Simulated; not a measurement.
## Two-dimensional strain map in Nb₂O₅

These are results of DFT r2SCAN, scalar-relativistic, plane waves, PAW, not measurements. Cutoff 500 eV, Γ-centred 8×8×6 k-points, Gaussian smearing of 0.05 eV. No spin polarisation. Energies are free energies at this smearing, counted from the undisturbed cell; pressure is positive in compression.

Zero of the scan (relaxed at this level; it needn't be the usual structure):

```yaml
crystal:
  lattice:
    - [3.04528, -2.57623, 0.00384]
    - [3.04528, 2.57623, 0.00384]
    - [-2.75228, 0.00000, 5.06375]
  atoms:
    - { symbol: Nb, position: [0.76965, 0.84879, 0.70558] }
    - { symbol: Nb, position: [0.15121, 0.23035, 0.29442] }
    - { symbol: O, position: [0.71828, 0.28172, 0.50000] }
    - { symbol: O, position: [0.20980, 0.63692, 0.64700] }
    - { symbol: O, position: [0.11380, 0.23781, 0.96344] }
    - { symbol: O, position: [0.76219, 0.88620, 0.03656] }
    - { symbol: O, position: [0.36308, 0.79020, 0.35300] }
```

The cell is strained by p along both x and y and by q along z, fractional coordinates fixed. Points are written (p, q).

Energy above the undisturbed cell in meV/atom (a dash: not computed):

```csv
p \ q,-0.050,-0.025,0.000,0.025,0.050
-0.050,236.4,149.5,98.0,76.5,80.5
0.000,57.6,–,0.0,–,46.2
0.050,65.0,–,73.8,–,171.0
```

Pressure in GPa:

| p \ q | -0.050 | -0.025 | 0.000 | 0.025 | 0.050 |
| --- | --- | --- | --- | --- | --- |
| -0.050 | 53.4 | 39.9 | 28.3 | 18.4 | 9.9 |
| 0.000 | 18.7 | – | 0.0 | – | -13.3 |
| 0.050 | -3.4 | – | -17.3 | – | -26.9 |

Gap on the k-mesh in eV:

| p \ q | -0.050 | -0.025 | 0.000 | 0.025 | 0.050 |
| --- | --- | --- | --- | --- | --- |
| -0.050 | 2.53 | 2.49 | 2.37 | 2.04 | 1.72 |
| 0.000 | 2.38 | – | 2.31 | – | 2.03 |
| 0.050 | 2.18 | – | 2.11 | – | 2.03 |

Run times: 11 of the runs behind this (r2SCAN single point; inputs of 7 atoms) needed 26 to 31 s of wall time each (median 27 s), on 2 threads of Arm Neoverse V2. Launch command: `dft run input.yaml --threads 2 --pin off --max-ram 5120MiB --backend cpu --events-out ev --progress --plain --runs-dir out`. The hosts were shared, and the program was a development build.
